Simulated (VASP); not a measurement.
In2Bi:

```
In Bi
1.0
     5.47600    0.00000    0.00000
    -2.73800    4.74236    0.00000
     0.00000    0.00000    6.54000
In Bi
4 2
Direct
  0.00000 0.00000 0.00000
  0.00000 0.00000 0.50000
  0.33333 0.66667 0.75000
  0.66667 0.33333 0.25000
  0.33333 0.66667 0.25000
  0.66667 0.33333 0.75000
```

```yaml
Program: VASP 6.6.1
Task: relaxation of cell and atoms
Functional: PBE
Potentials_or_basis: VASP PAW PBE potentials, release 64 (In_d, Bi_d)
Cutoff: 520 eV
k_mesh: 7 × 7 × 5
Occupations: gaussian, width 0.1 eV
Spin: no spin polarisation
```

At the start: pressure 2.1 GPa; volume 28.31 Å³/atom.

Task: How do energy, volume and symmetry change on relaxing?

Result: Over 3 steps the energy falls by 9.6 meV/atom and the volume is 29.80 Å³/atom (+5.3 %); space group P6_3/mmc (No. 194, to 0.05 Å).

The path:
```csv
step,energy change (eV),largest force (eV/Å),pressure (GPa),volume (Å³)
1,0.0000,0.0000,2.08,169.84
2,-0.0575,0.0000,-0.05,179.03
3,-0.0575,0.0000,0.01,178.79
```

Final structure:
```
CELL_PARAMETERS angstrom
5.57809 0.00000 0.00000
-2.78905 4.83077 0.00000
0.00000 0.00000 6.63482
ATOMIC_POSITIONS crystal
In 0.00000 0.00000 0.00000
In 0.00000 0.00000 0.50000
In 0.33333 0.66667 0.75000
In 0.66667 0.33333 0.25000
Bi 0.33333 0.66667 0.25000
Bi 0.66667 0.33333 0.75000
```

The PBE cell relaxation behind this (6 atoms in its input) took 3.3 min (wall time) on one MPI rank of Intel Xeon 6975P-C (Granite Rapids). Command: `mpirun -np 1 vasp_std > vasp.out`. The host was shared with other jobs.
